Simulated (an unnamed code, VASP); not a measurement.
## Ga36N37 (start site: N_i (6-fold void)): VASP beside the unnamed code

Wanted: the spread between two codes on one cell, functional and k mesh. Of the first pair: The structure shown is the start of the unnamed-code relaxation below; VASP solves that cell, so the two are compared at the walk's first step.

Program: the unnamed code. Level of theory: plane waves, with VASP 6.6.1 beside it; r2SCAN. Results are calculated unless marked as measured.

### Step 1. Starting point

The cell holds 73 atoms: 36 Ga and 37 N. Cell: a = 9.550 Å, b = 9.550 Å, c = 10.368 Å, α = 90.0°, β = 90.0°, γ = 120.0°. It derives from GaN (GaN (P6_3mc)). Nearest the centre at fractional (0.721, 0.776, 0.344): N73 at 0.05 Å, N57 at 1.85 Å, Ga34 at 1.87 Å, N69 at 1.88 Å, N70 at 1.89 Å, Ga33 at 1.90 Å, Ga21 at 1.90 Å, N54 at 2.86 Å. The cell carries charge −1.

Structure file:

```xyz
73
Lattice="9.5498 0.0000 0.0000 -4.7749 8.2704 0.0000 0.0000 0.0000 10.3677" Properties=species:S:1:pos:R:3 pbc="T T T"
Ga    1.5490    0.9050    2.6090
Ga   -0.0290    1.8730    5.1990
Ga    1.6050    0.8710    7.7640
Ga    0.0090    1.8690   10.3250
Ga    0.0360    3.6470    2.6070
Ga   -1.5770    4.5680    5.2190
Ga    0.0380    3.6500    7.7910
Ga   -1.6230    4.6020    0.0333
Ga   -1.6310    6.4170    2.6140
Ga   -3.1900    7.3510    5.1300
Ga   -1.5680    6.4110    7.8100
Ga   -3.1360    7.3350   10.3630
Ga    4.8070    0.9540    2.6040
Ga    3.1590    1.8450    5.1360
Ga    4.8150    0.9220    7.7420
Ga    3.1490    1.8220    0.0283
Ga    3.1970    3.7010    2.5460
Ga    1.5600    4.5900    5.1410
Ga    3.2060    3.6330    7.7830
Ga    1.5690    4.6340    0.0163
Ga    1.5480    6.4110    2.5990
Ga    0.0300    7.3190    5.2020
Ga    1.5630    6.4140    7.8080
Ga   -0.0440    7.3280   10.3660
Ga    7.9150    0.8950    2.5960
Ga    6.3620    1.8620    5.1360
Ga    7.9970    0.8880    7.7690
Ga    6.3180    1.8320   10.3520
Ga    6.3510    3.6310    2.5720
Ga    4.7680    4.6440    5.1800
Ga    6.3730    3.7080    7.7330
Ga    4.7350    4.5700   10.3450
Ga    4.7850    6.4060    2.5460
Ga    3.1340    7.3550    5.1750
Ga    4.7500    6.3890    7.7700
Ga    3.1660    7.3400    0.0413
N     1.5520    0.8900    4.5500
N    -0.0350    1.8090    1.9270
N     1.5650    0.9570    9.7430
N     0.0140    1.7930    7.1490
N    -0.0340    3.6560    4.5710
N    -1.6360    4.5860    1.9270
N    -0.0250    3.7190    9.7210
N    -1.5460    4.5810    7.1490
N    -1.6310    6.4550    4.5620
N    -3.2250    7.3690    1.9700
N    -1.5810    6.4020    9.7620
N    -3.1430    7.3290    7.1140
N     4.7440    0.9040    4.5040
N     3.1630    1.8830    1.9510
N     4.8040    0.9270    9.6840
N     3.1690    1.8740    7.1010
N     3.2070    3.7000    4.5030
N     1.6280    4.6020    1.9830
N     3.2070    3.6740    9.6800
N     1.6140    4.5730    7.0930
N     1.5810    6.4130    4.4960
N    -0.0150    7.3190    1.9140
N     1.5890    6.4460    9.6760
N    -0.0090    7.3370    7.0850
N     7.9960    0.8890    4.5550
N     6.3540    1.8070    1.9110
N     7.9540    0.9680    9.7300
N     6.4000    1.8740    7.1420
N     6.3900    3.6660    4.4980
N     4.7540    4.6030    1.9040
N     6.4060    3.6530    9.7030
N     4.7390    4.6090    7.1010
N     4.7820    6.4790    4.5580
N     3.2230    7.3500    1.9190
N     4.7330    6.4060    9.7310
N     3.2050    7.3190    7.1010
N     3.1500    6.3810    3.5480
```

### Step 2. The unnamed code: relaxation, r2SCAN

The unnamed code runs on its PAW soft_1 files.

The two programs are compared at the cell with which this relaxation starts, whose forces are those of its first step.

Input file input.yaml:

```yaml
crystal:
  lattice:
    - [3.18327261, 0.0, 0.0]
    - [-1.5916363, 2.75679494, 0.0]
    - [0.0, 0.0, 5.18383173]
  atoms:
    - { symbol: Ga, position: [0.666667, 0.333333, 0.499106] }
    - { symbol: Ga, position: [0.333333, 0.666667, 0.999106] }
    - { symbol: "N", position: [0.666667, 0.333333, 0.875894] }
    - { symbol: "N", position: [0.333333, 0.666667, 0.375894] }
  supercell: [3, 3, 2]
  defects:
    - { interstitial: { symbol: "N", position: [0.72109, 0.775513, 0.34375] } }
total_charge: -1
basis:
  ecutwfc: 500
  xc_grid: 2
hamiltonian:
  xc: r2scan
  pseudopotentials: { kind: paw, paw: { folder: soft_1 } }
kpoints:
  mp_grid: { grid: [1, 1, 1], shift: [0.25, 0.25, 0.25] }
scf:
  occupations: { method: fixed }
  max_iter: 100
output:
  forces: true
  charged_corrections:
    epsilon: [5.83, 5.83, 6.02]
    static_epsilon: [10.1, 10.1, 11.19]
    defect_position: [0.72109, 0.775513, 0.34375]
relax:
  f_tol: 0.02
  max_steps: 60
  random_displacement: { amplitude: 0.05, seed: 4262 }
checkpoint:
  write: "../qm1.relax.run"
  compress: false
  write_wavefunctions: true
  write_every: 100000
```

On the command line:

```
$ dft run input.yaml --threads 32 --pin off --max-ram 84787MiB --backend cuda --events-out ev --progress --plain --runs-dir out --max-vram 78GiB
```

Numbers of over 12 decimals in the logs are rounded to 6 here.

Output:

```text
Engine: dft, aarch64-unknown-linux-gnu
Pseudopotentials: kind: paw
Pseudopotential: Ga, paw, valence charge 13, recommended cutoff 500 eV (meta_gga), soft_1/Ga.paw
Pseudopotential: N, paw, valence charge 5, recommended cutoff 500 eV (meta_gga), soft_1/N.paw
Functional definition: r2SCAN
  parameter k0 = 0.174
  parameter k1 = 0.065
  parameter a1 = 4.9479
  exchange = r2scan_x(k0 = k0, k1 = k1, a1 = a1)
  correlation = r2scan_c
[...]
Crystal: 73 atoms, lattice volume = 818.845 Å³
Basis set: ecut = 500 eV, 20899 PW (Γ), exchange–correlation on 144×144×160 points (8 copies of the dense FFT grid, shifted against one another)
Bands: 400, of which v1, the nominal top of the filled ones, is band 327 counted from 1 (326 counted from 0)
Symmetry: 1 space group operations
k-points: 1
Non-local potential: Ga, projectors of the file, l = 0: 2, l = 1: 2, l = 2: 3, l = 3: 1
Non-local potential: N, projectors of the file, l = 0: 2, l = 1: 2, l = 2: 1
PAW form: soft (Blöchl's): semilocal exchange-correlation on the pseudo side does not see the compensation charge
PAW frozen core: Ga, regenerated for the run's functional (the file was generated under x = pbe(κ = 0.804, μ = 0.219515), c = pbe(β = 0.066725))
PAW frozen core: N, regenerated for the run's functional (the file was generated under x = pbe(κ = 0.804, μ = 0.219515), c = pbe(β = 0.066725))
PAW one-centre angular grid: Ga, 590 points (default); XC on 160 Gauss nodes
PAW one-centre angular grid: N, 302 points (default); XC on 160 Gauss nodes
Initial density: superposition of atomic densities (chi_scale 0.1, normalization cell, long waves kept (reshape's long-wave potential 0.25 eV rms))
Initial wavefunctions: pseudopotential atomic-orbital guess
[...]
Functional: x = r2scan, c = r2scan; τ floored in thin density (d = 2e-4 eV/Å³)
SCF iter   1: F=—  HF=-150727.298175 eV  |Δ(HF+E_count)|=         —  Δρ=1.13e-1  dr2=8.53e1  dr2_τ=1.04e1  Hψ=1066
preconditioner: auto → Resta (q_TF=auto, 2.628 Å⁻¹)  ε∞=4.5  [insulator: Δε(μ)=0.374 eV  Ē_g=17.698 eV  n_scr=236 (ndim 8)  ℏωp=33.2 eV  f_vac=0.000  ε∞_Penn≈4.5]
SCF iter   2: F=—  HF=-150710.827917 eV  |Δ(HF+E_count)|=    1.65e1  Δρ=5.08e-2  dr2=1.18e1  dr2_τ=1.30e0  Hψ=770
[...]
SCF iter  10: F=-150712.349224 eV  HF=-150712.349227 eV  |Δ(HF+E_count)|=   6.53e-7  Δρ=2.71e-5  dr2=5.16e-6  dr2_τ=7.37e-7  Hψ=1061
SCF 1 converged in 10 iterations: F = -150712.349224 eV  dr2 = 5.16e-6
  greatest PAW one-centre occupation: 0.995 electrons in one spin orbital (limit 2), on the Ga atom at site 65 (counted from 0), in its partial waves of l = 2
relax step   1: F+E_penalty+E_count = -150712.34922413 eV  Δ(F+E_penalty+E_count) = +0.000e0 eV  max|allowed force component| = 5.313e0 eV/Å  Δτ_max = 0.0000 Å  (10 SCF iters, dr2 threshold 1.00e-5 eV, accepted)
[... from here on, the SCF cycles and remarks between the steps are left out ...]
relax step   2: F+E_penalty+E_count = -150716.09229212 eV  Δ(F+E_penalty+E_count) = -3.743e0 eV  max|allowed force component| = 3.922e0 eV/Å  Δτ_max = 0.1740 Å  (7 SCF iters, dr2 threshold 1.00e-4 eV, accepted)
relax step   3: F+E_penalty+E_count = -150717.64798212 eV  Δ(F+E_penalty+E_count) = -1.556e0 eV  max|allowed force component| = 2.172e0 eV/Å  Δτ_max = 0.1981 Å  (7 SCF iters, dr2 threshold 1.00e-4 eV, accepted)
relax step   4: F+E_penalty+E_count = -150718.51481779 eV  Δ(F+E_penalty+E_count) = -8.668e-1 eV  max|allowed force component| = 2.092e0 eV/Å  Δτ_max = 0.2000 Å  (6 SCF iters, dr2 threshold 1.00e-4 eV, accepted)
relax step   5: F+E_penalty+E_count = -150719.21097098 eV  Δ(F+E_penalty+E_count) = -6.962e-1 eV  max|allowed force component| = 1.374e0 eV/Å  Δτ_max = 0.1938 Å  (6 SCF iters, dr2 threshold 1.00e-4 eV, accepted)
relax step   6: F+E_penalty+E_count = -150719.77442708 eV  Δ(F+E_penalty+E_count) = -5.635e-1 eV  max|allowed force component| = 4.897e-1 eV/Å  Δτ_max = 0.2000 Å  (6 SCF iters, dr2 threshold 1.00e-4 eV, accepted)
relax step   7: F+E_penalty+E_count = -150719.93602237 eV  Δ(F+E_penalty+E_count) = -1.616e-1 eV  max|allowed force component| = 4.304e-1 eV/Å  Δτ_max = 0.2000 Å  (6 SCF iters, dr2 threshold 3.05e-5 eV, accepted)
relax step   8: F+E_penalty+E_count = -150719.98879592 eV  Δ(F+E_penalty+E_count) = -5.277e-2 eV  max|allowed force component| = 5.571e-1 eV/Å  Δτ_max = 0.2000 Å  (6 SCF iters, dr2 threshold 2.35e-5 eV, accepted)
relax step   9: F+E_penalty+E_count = -150720.00614557 eV  Δ(F+E_penalty+E_count) = -1.735e-2 eV  max|allowed force component| = 1.628e-1 eV/Å  Δτ_max = 0.0861 Å  (5 SCF iters, dr2 threshold 1.00e-4 eV, accepted)
relax step  10: F+E_penalty+E_count = -150720.00794674 eV  Δ(F+E_penalty+E_count) = -1.801e-3 eV  max|allowed force component| = 1.230e-1 eV/Å  Δτ_max = 0.0654 Å  (7 SCF iters, dr2 threshold 2.27e-6 eV, accepted)
relax step  11: F+E_penalty+E_count = -150720.01456376 eV  Δ(F+E_penalty+E_count) = -6.617e-3 eV  max|allowed force component| = 4.130e-2 eV/Å  Δτ_max = 0.0666 Å  (7 SCF iters, dr2 threshold 1.29e-6 eV, accepted)
relax step  12: F+E_penalty+E_count = -150720.01484822 eV  Δ(F+E_penalty+E_count) = -2.845e-4 eV  max|allowed force component| = 9.810e-3 eV/Å  Δτ_max = 0.0077 Å  (6 SCF iters, accepted)
[...]
NSCF: frozen V_eff on 1 k-points
the band table was solved once a step of the walk had ended and its energy, with any forces and stress, was formed, with the checks that follow a solve (1900 applications of the Hamiltonian). They found nothing against the state; the energy, forces and stress were not computed again (output.eigenvalues in the input reference)
[...]
iter 1 solved again at ethr=8.06e-12 eV; its pass at ethr=3.10e-3 eV (dr2=5.27e-8 eV) is discarded
SCF iter   1: F=—  HF=-150720.014848 eV  |Δ(HF+E_count)|=         —  Δρ=2.72e-6  dr2=5.25e-8  dr2_τ=5.06e-9  Hψ=1436
[...]
SCF iter   2: F=-150720.014848 eV  HF=-150720.014848 eV  |Δ(HF+E_count)|=   1.16e-8  Δρ=1.06e-6  dr2=1.00e-8  dr2_τ=8.78e-10  Hψ=1305
SCF 13 converged in 2 iterations: F = -150720.014848 eV  dr2 = 1.00e-8
[...]
NSCF: frozen V_eff on 1 k-points
the band table was solved once a step of the walk had ended and its energy, with any forces and stress, was formed, with the checks that follow a solve (1473 applications of the Hamiltonian). They found nothing against the state; the energy, forces and stress were not computed again (output.eigenvalues in the input reference)
SCF converged after 2 iterations
Free energy (F): -150720.014848 eV
Harris-Foulkes:  -150720.014848 eV  (|F-HF|=4.10e-9)
Internal energy: -150720.014848 eV  (E = F + TS)
E sigma→0 (E₀):  -150720.014848 eV
Fermi energy:    11.307792 eV
--- Per-component energies (eV) ---
  E_band       = -467.545481
  E_kinetic    = 8821.172052
  E_local      = -51066.958842  (includes V_loc(G=0)·N_el)
  E_nonlocal   = -1870.700105
  E_hartree    = 32408.310564
  E_xc         = -4246.487207
  E_vxc        = -5148.030367  (∫ρ·V_xc dr)
  E_paw        = -77223.908547  (= ΣΔE_a)
  E_vpaw       = -16300.510240  (= ΣTr[D̂ρ^β])
  E_aug_tail   = 0.000925  (compensation charges beyond the density's cutoff)
  E_vtau       = 280.860824  (kinetic-family band-sum trace: ∫τ·v_τ [+ j·A + Jᵃ·Aᵃ] dr)
  E_ewald      = -57516.839437
  E_core_change = -24.604250  (= ΣΔE_core)
  E_smearing   = -0.000000  (= −TS)
  E_closure    = -0.000000  (closes the sum)
  E_deformation_potential = -18.227233  (in the stress; not in F)
  Σ components = -150720.014848   (vs F -150720.014848, Δ=0.00e0)
--- Forces (eV/Å), atoms counted from 1 ---
  atom   1  Ga    -0.00003107     0.00095458    -0.00050087
  atom   2  Ga    -0.00040857    -0.00187706    -0.00041107
  atom   3  N     -0.00246851    -0.00139456     0.00004921
  atom   4  N      0.00335838     0.00079332    -0.00315474
  atom   5  Ga    -0.00035781     0.00251534     0.00227855
  atom   6  Ga     0.00041457    -0.00031698    -0.00050916
  [... 67 more lines of this table ...]
  max |Σ_I F_I| component: 3.07e-3 eV/Å
--- Charged-cell corrections in eV (Makov–Payne, q = -1.000 e, ε = [10.100, 10.100, 11.190]) ---
  F (periodic)     = -150720.014848  (uncorrected; the corrections below are reported, never added to it)
  E_corr1          = +0.209877  (monopole, q²α_M/2ε̄L, of the cell on which ε is isotropic)
  F Makov-Payne    = -150719.804971  (F + E_corr1; no measured alignment; for a localised charge, not one spread in a band: unchecked)
  no potential alignment in this run, which stands beside a crystal: run the host's input off dft write-host-input, and read the two finished runs by dft place-levels (neither reads a slab, a wire or a sheet, whose cell leaves a vacuum)
--- Band table (eV) ---
  k-point 0: bands = ["-8.3496", "-7.0954", "-6.9196", "-6.8371", "-6.7884", "-6.6719", "-6.5859", "-6.4956", "-6.4801", "-6.4525", "-6.4002", "-6.3734", "-6.3608", "-6.3552", "-6.3415", "-6.3313", "-
--- Relaxed structure (12 steps of the walk, 12 accepted, 0 SCFs on fresh bases) ---
  F+E_penalty+E_count = -150720.01484822 eV   max|allowed force component| = 9.810e-3 eV/Å
  atoms:
    - { symbol: Ga, position: [0.218900, 0.108420, 0.251030] }
    - { symbol: Ga, position: [0.109089, 0.219644, 0.499623] }
    - { symbol: N, position: [0.219734, 0.107490, 0.439654] }
    - { symbol: N, position: [0.119507, 0.229099, 0.188396] }
    - { symbol: Ga, position: [0.220781, 0.108991, 0.752082] }
    - { symbol: Ga, position: [0.107907, 0.219997, 1.000097] }
  [... 67 more lines of this table ...]
```

The job ended after 9.8 s (1 × NVIDIA GB200 (shared by up to 2 runs) with 32 threads of Arm Neoverse V2, shared host; peak memory 1.7 GiB).

The column dr2 measures how far the density is from self-consistency, as an energy; F and HF (Harris–Foulkes) agree once it is small.

### Step 3. VASP: single point, r2SCAN, start cell, pair 1

The same cell, functional and mesh now go to VASP, with its own data sets.

Lines of VASP's logs that name or quote its potential files are left out.

Input file INCAR:

```
SYSTEM = Ga36N37
PREC = Accurate
ENCUT = 580
EDIFF = 1E-06
NELM = 120
ISMEAR = 0
SIGMA = 0.01
LREAL = Auto
ALGO = Normal
METAGGA = R2SCAN
LASPH = .TRUE.
NELECT = 654
NBANDS = 384
LORBIT = 11
LWAVE = .FALSE.
LCHARG = .FALSE.
ISIF = 2
ISYM = 0
GGA_COMPAT = .FALSE.
EFERMI = MIDGAP
LMIXTAU = .TRUE.
NCORE = 2
```

Input file POSCAR:

```
Ga36N37
1.0
    9.5498178172      0.0000000000      0.0000000000
   -4.7749089086      8.2703848312      0.0000000000
    0.0000000000      0.0000000000     10.3676634614
Ga N
36 37
Direct
    0.2169153416      0.1094265888      0.2516478288
    0.1101986524      0.2264707191      0.5014630364
    0.2207238007      0.1053155346      0.7488669003
    0.1139359592      0.2259870657      0.9958849492
    0.2242552133      0.4409710158      0.2514549213
    0.1110320689      0.5523322183      0.5033921114
    0.2246460114      0.4413337559      0.7514711515
    0.1082707501      0.5564432725      0.0032154341
    0.2171619100      0.7759010168      0.2521300976
    0.1103792605      0.8888340930      0.4948077278
    0.2233961544      0.7751755367      0.7533037727
    0.1150665118      0.8868994793      0.9995501917
    0.5610360595      0.1153513433      0.2511655601
    0.4423342233      0.2230851451      0.4953864503
    0.5599391581      0.1114821159      0.7467449179
    0.4398965793      0.2203041379      0.0027331654
    0.5585209528      0.4475003371      0.2455712427
    0.4408500577      0.5549923122      0.4958687190
    0.5553523250      0.4392782288      0.7506995215
    0.4444525779      0.5603124999      0.0015757204
    0.5496851015      0.7751755367      0.2506832913
    0.4456238539      0.8849648655      0.5017523977
    0.5514371821      0.7755382767      0.7531108652
    0.4384191251      0.8860530857      0.9998395529
    0.8829203501      0.1082174552      0.2503939301
    0.7787610553      0.2251406722      0.4953864503
    0.8910837046      0.1073710617      0.7493491691
    0.7723399372      0.2215132714      0.9984892004
    0.8845570658      0.4390364021      0.2480790401
    0.7800373570      0.5615216335      0.4996304152
    0.8915159390      0.4483467306      0.7458768341
    0.7721079995      0.5525740450      0.9978140242
    0.8883421639      0.7745709699      0.2455712427
    0.7728326730      0.8893177464      0.4991481465
    0.8836494090      0.7725154428      0.7494456228
    0.7752766720      0.8875040460      0.0039870641
    0.2163226335      0.1076128884      0.4388645539
    0.1057011407      0.2187322642      0.1858663726
    0.2217345135      0.1157140834      0.9397488678
    0.1098648218      0.2167976505      0.6895478452
    0.2174693407      0.4420592360      0.4408900826
    0.1059421608      0.5545086587      0.1858663726
    0.2222205378      0.4496767776      0.9376268854
    0.1150641409      0.5539040920      0.6895478452
    0.2194592638      0.7804957244      0.4400219989
    0.1078024894      0.8910105334      0.1900138838
    0.2214907618      0.7740873165      0.9415814891
    0.1139707734      0.8861739991      0.6861719641
    0.5514162410      0.1093056754      0.4344276815
    0.4450504332      0.2276798527      0.1881812626
    0.5590895870      0.1120866827      0.9340580967
    0.4451346074      0.2265916325      0.6849180653
    0.5595076365      0.4473794238      0.4343312277
    0.4486960925      0.5564432725      0.1912677825
    0.5579357629      0.4442356765      0.9336722817
    0.4454768523      0.5529367851      0.6841464353
    0.5532615781      0.7754173634      0.4336560515
    0.4409117222      0.8849648655      0.1846124739
    0.5560943608      0.7794075042      0.9332864667
    0.4426282266      0.8871413060      0.6833748054
    0.8910394473      0.1074919751      0.4393468226
    0.7745982256      0.2184904375      0.1843231126
    0.8914175352      0.1170441303      0.9384949691
    0.7834656689      0.2265916325      0.6888726690
    0.8907568971      0.4432683696      0.4338489590
    0.7760926366      0.5565641858      0.1836479364
    0.8916463849      0.4416964959      0.9358907179
    0.7748846661      0.5572896660      0.6849180653
    0.8924413593      0.7833976450      0.4396361839
    0.7818499391      0.8887131796      0.1850947426
    0.8828970338      0.7745709699      0.9385914229
    0.7780909293      0.8849648655      0.6849180653
    0.7156232924      0.7715481359      0.3422178983
```

Input file KPOINTS:

```
Points of the shifted mesh
1
Reciprocal
 0.2500000000  0.2500000000  0.2500000000 1
```

The projector-augmented-wave data sets are Ga_d and N (PBE family, release 64).

On the command line:

```
$ mpirun -np 8 vasp_std
```

Output:

```text
[banner, memory and clock lines left out]
running    8 mpi-ranks, on    1 nodes
[...]
|                                                                             |
|               ----> ADVICE to this user running VASP <----                  |
|                                                                             |
|     You enforced a specific xc type in the INCAR file but a different       |
|     [... a line on the potential file left out ...]
|     I HOPE YOU KNOW WHAT YOU ARE DOING!                                     |
|                                                                             |

 LDA part: xc-table for (None), standard interpolation
 POSCAR, INCAR and KPOINTS ok, starting setup
[...]
entering main loop
       N       E                     dE             d eps       ncg     rms          rms(c)
DAV:   1     0.132975686252E+05    0.13298E+05   -0.24527E+05   768   0.351E+03
DAV:   2     0.267430390843E+04   -0.10623E+05   -0.10137E+05   768   0.101E+03
DAV:   3    -0.423649659047E+03   -0.30980E+04   -0.29075E+04   904   0.354E+02
DAV:   4    -0.892892876576E+03   -0.46924E+03   -0.45554E+03   800   0.136E+02
DAV:   5    -0.960603443939E+03   -0.67711E+02   -0.66827E+02  1312   0.493E+01BRMIX: very serious problems
 the old and the new charge density differ
 old charge density:   653.00000 new  654.00000
    0.440E+01
DAV:   6    -0.835294364255E+03    0.12531E+03   -0.23923E+02  1224   0.612E+01    0.142E+01
DAV:   7    -0.783349933391E+03    0.51944E+02   -0.57221E+01   896   0.204E+01    0.100E+01
DAV:   8    -0.820939996338E+03   -0.37590E+02   -0.19977E+01   880   0.411E+01    0.492E+00
DAV:   9    -0.774353253976E+03    0.46587E+02   -0.89361E+00   848   0.146E+01    0.376E+00
[...]
DAV:  23    -0.779835856722E+03   -0.15471E-04   -0.26952E-05   896   0.232E-02    0.562E-03
DAV:  24    -0.779835861563E+03   -0.48407E-05   -0.91100E-06   840   0.194E-02    0.286E-03
DAV:  25    -0.779835861951E+03   -0.38759E-06   -0.17153E-06   456   0.710E-03
   1 F= -.77983586E+03 E0= -.77983586E+03  d E =-.113392E-94
```

Hardware: 8 MPI ranks of Intel Xeon 6975P-C (Granite Rapids), shared host.

From OUTCAR (step 3):

```text
  FREE ENERGIE OF THE ION-ELECTRON SYSTEM (eV)
  ---------------------------------------------------
  free  energy   TOTEN  =      -779.8358619507 eV

  energy  without entropy=     -779.8358619507  energy(sigma->0) =     -779.83586195

[... 1 further part left out ...]
```

The run ends at a pressure of 7.38 GPa, with forces up to 6.6 eV/Å.

(Part 1 of 2 ends here.)

[Lines on the potential files, build, host, timing and source positions are cut from VASP's logs without a mark.]

[Logs are printed without paths, hosts, clocks, repeated set-up lines and the standing remarks that a program may print on its own settings, such as how far it seeks lower states.]

[Hosts, paths, dates, database ids (printed as entryN), source tags and the programs' standing remarks are cut or masked in the printed files.]

[VASP runs that did not converge can be left out without a line of their own.]
